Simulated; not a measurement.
## HgPd under compression and expansion

```cif
data_structure
_symmetry_space_group_name_H-M 'P 1'
_symmetry_Int_Tables_number 1
_cell_length_a 3.0300
_cell_length_b 3.0300
_cell_length_c 3.6920
_cell_angle_alpha 90.000
_cell_angle_beta 90.000
_cell_angle_gamma 90.000
_cell_volume 33.89
loop_
_atom_site_label
_atom_site_type_symbol
_atom_site_fract_x
_atom_site_fract_y
_atom_site_fract_z
_atom_site_occupancy
Hg1 Hg 0.00000 0.00000 0.00000 1
Pd1 Pd 0.50000 0.50000 0.50000 1
```

The runs use the primitive cell with vectors (3.030, 0.000, 0.000), (0.000, 3.030, 0.000), (0.000, 0.000, 3.692) Å, to which the k mesh refers.

The cell comes from COD entry 1537801, which wasn't checked; take it as a given geometry.

Spin polarisation is left out, and whether a magnetic state lies lower isn't shown here.

Spin–orbit coupling is left out, though it moves levels of the heavy atoms by tenths of an eV or more.

Methods: DFT, PBE, all-electron LAPW, scalar-relativistic; DFT, PBE, PAW with the program's default frozen-core files, scalar-relativistic.

For LAPW: a Γ-centred 11×11×9 k mesh, Fermi–Dirac smearing of 0.05 eV, basis error target 0.5 meV/atom, no spin polarisation. PAW takes a cutoff of 420 eV at this cell. The runs share mesh, smearing and spin set-up. Plane-wave (PAW) pressures include the program's estimate of the Pulay term.

The cell above is scaled evenly, with fractional coordinates and shape held.

| V/V(cell) | V (Å³/atom) | P, LAPW (GPa) | P, PAW (GPa) |
| --- | --- | --- | --- |
| 0.9600 | 16.270 | 15.59 | 15.65 |
| 0.9800 | 16.608 | 11.68 | 11.74 |
| 1.0000 | 16.947 | 8.23 | 8.29 |
| 1.0200 | 17.286 | 5.20 | 5.26 |
| 1.0400 | 17.625 | ? | ? |

(1) Fill in the row V/V(cell) = 1.0400.

Results:

(1) P, LAPW (GPa) = 2.53, P, PAW (GPa) = 2.59.

Timing: 10 timed runs behind this (inputs of 2 atoms) took 5.3 to 94 s of wall time each (median 30 s), on one thread (processor not recorded). Launch command: `dft run input.yaml --threads 1 --pin off --max-ram 2048MiB --backend cpu --events-out ev --progress --plain --runs-dir out`. The program was a development build.
